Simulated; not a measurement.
Input of a run:

input.yaml

```yaml
crystal:
  lattice:
    - [3.4762295762, 0.0, 0.0]
    - [-1.7381147881, 3.0105031223, 0.0]
    - [0.0, 0.0, 4.148076]
  atoms:
    - { symbol: Cd, position: [0.0, 0.0, 0.0] }
    - { symbol: O, position: [0.3333333333, 0.6666666667, 0.244219] }
    - { symbol: O, position: [0.6666666667, 0.3333333333, 0.755781] }
hamiltonian:
  xc: pbe
  pseudopotentials: { kind: paw }
kpoints:
  mp_grid: { grid: [9, 9, 7] }
scf:
  occupations: { method: gaussian, width: 0.025 }
output:
  forces: true
  stress: true
  eigenvalues: true
```

Potentials or basis: built-in PAW.

The run is started by

```console
$ dft run input.yaml --threads 2 --pin off --max-ram 5632MiB --backend cpu --events-out ev --progress --plain --runs-dir out
```

(1) What does it give for the largest force?

(2) Predict the band gap on the k mesh.

(3) Predict the pressure.

Results:

(1) 0.064 eV/Å.

(2) none (metal or under the smearing width).

(3) -5.5 GPa.

Caveat: the pressure holds a Pulay correction of +0.6 GPa for the finite cutoff.

Cost: the PBE single point behind this (3 atoms in its input) needed 1.5 s (wall time) on 2 threads of Arm Neoverse V1, with a peak memory of 0.33 GiB. The host was shared, so the time is rough. The program was a development build.
